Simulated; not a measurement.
**CrBr2 under changes of volume**

One of the cells (29.557 Å³/atom); the others are scaled copies at fixed shape and fractional positions:

```
CELL_PARAMETERS angstrom
3.74467 -1.83106 0.00000
3.74467 1.83106 0.00000
-0.72685 0.00000 6.46595
ATOMIC_POSITIONS crystal
Br 0.35423 0.35423 0.76677
Br 0.64577 0.64577 0.23323
Cr 0.00000 0.00000 0.00000
```

The cell is a database's computed one.

| Property | Result |
| --- | --- |
| Program | unnamed code |
| Functional | r2SCAN |
| Potentials or basis | built-in PAW |
| Cutoff | 500 eV (not typed: the program's choice for these potentials) |
| k mesh | 8 × 8 × 4 |
| Occupations | fermi-dirac, width 0.05 eV |
| Spin | collinear spin, ferromagnetic start |
| Starting moments | [0.0, 0.0, 3.0] μB |

```csv
volume (Å³/atom),energy over the lowest point (meV/atom),pressure (GPa),largest force (eV/Å)
27.783,7.35,2.0,0.383
28.374,1.94,1.0,0.214
28.966,0.00,0.1,0.064
29.557,?,?,?
30.148,5.10,-1.4,0.228
30.739,11.51,-2.0,0.351
31.330,20.13,-2.6,0.465
```

Q: What does the run at 29.557 Å³/atom give?

A: Energy over the lowest point 1.16 meV/atom; pressure -0.7 GPa; largest force 0.098 eV/Å.

Worked out: A Birch-Murnaghan fit of order 3 (a polynomial in V^(-2/3)) to the other rows has its minimum at 29.03 Å³/atom with B0 = V·E''(V) = 41 GPa and B' = 4.5 at fixed shape and positions, which overstates the stiffness. It gives 1.17 meV/atom at 29.557 Å³/atom, against the run's 1.16, and -dE/dV = -0.7 GPa, against -0.7.

Energies are extrapolated to zero smearing.

Caveats: the magnetic or orbital state may not be the lowest; the PAW data sets come from PBE, with cores solved anew for the run's functional, which leaves a small shift of forces and pressure.

Timing: 7 timed runs behind this (r2SCAN single point; inputs of 3 atoms) took 41 to 57 s of wall time each (median 43 s), on 2 threads of AMD EPYC 7R43 (Zen 3). Launch command: `dft run input.yaml --threads 2 --pin off --max-ram 5632MiB --backend cpu --events-out ev --progress --plain --runs-dir out`. The hosts were shared, and the program was a development build.
